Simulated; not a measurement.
SiP2O7: a ladder of calculations

Cell of run 1: a Materials Project structure (computed, not necessarily an observed phase), atoms as given.

Space group P2_1/c (No. 14); a = 4.3452, b = 7.2353, c = 6.3556 Å, β = 103.69°.

```csv
site,Wyckoff,site symmetry,x,y,z
Si,2b,-1,0.5000,0.0000,0.0000
P,4e,1,0.1125,0.1115,0.3167
O7,4e,1,0.3498,0.9894,0.2369
O11,4e,1,0.2637,0.2920,0.4085
O15,4e,1,0.8097,0.1425,0.1396
O19,2c,-1,0.0000,0.0000,0.5000
```

One atom of each set is listed.

All runs are DFT with the program (plane waves and PAW, scalar-relativistic unless spin–orbit coupling is named, Γ-centred meshes, Fermi–Dirac smearing where given) in this cell.

Run 1: PBE, atoms as given; 420 eV, 5×3×4 k-points, smearing 0.02 eV.
Run 2: r2SCAN, atoms as given; 500 eV, 5×3×4 k-points, smearing 0.02 eV.
Run 3: PBE, atoms as given; 550 eV, 5×3×4 k-points, smearing 0.02 eV.

| run | O7 V_zz (η) | O15 V_zz (η) | O19 V_zz (η) |
| --- | --- | --- | --- |
| 1 | 12.59 (0.43) | 12.84 (0.33) | 17.12 (0.06) |
| 2 | 12.74 (0.44) | 13.01 (0.33) | 17.40 (0.05) |
| 3 | ? | ? | ? |

V_zz in 10²¹ V/m²; 3 of the 6 sets of like atoms are followed.

Question: Estimate the row of run 3.

Answer: O7: 12.61 (0.43); O15: 12.86 (0.33); O19: 17.16 (0.06). It lies nearest to run 1, from whose tensors on these sites it differs by 0.04 at most (largest principal value of the difference, on O19). Taken one at a time, the functional (r2SCAN with its higher cutoff) moves the tensors on these sites by up to 0.29 (largest principal value of the change, on O19), the cutoff by 0.04 (O19).

In run 2 the atoms aren't at the calculated equilibrium (largest force 0.40 eV/Å). The cell isn't the equilibrium one in run 2 (calculated pressure -7 GPa), and the entry's cell may itself be off.

Run times: 3 timed runs behind this (inputs of 20 atoms) took 28 to 56 s of wall time each, on one thread of Arm Neoverse V2. Launch command: `dft run input.yaml --threads 1 --pin off --max-ram 2560MiB --backend cpu --events-out ev --progress --plain --runs-dir out`. The hosts were shared, so the times are rough. The program was a development build.
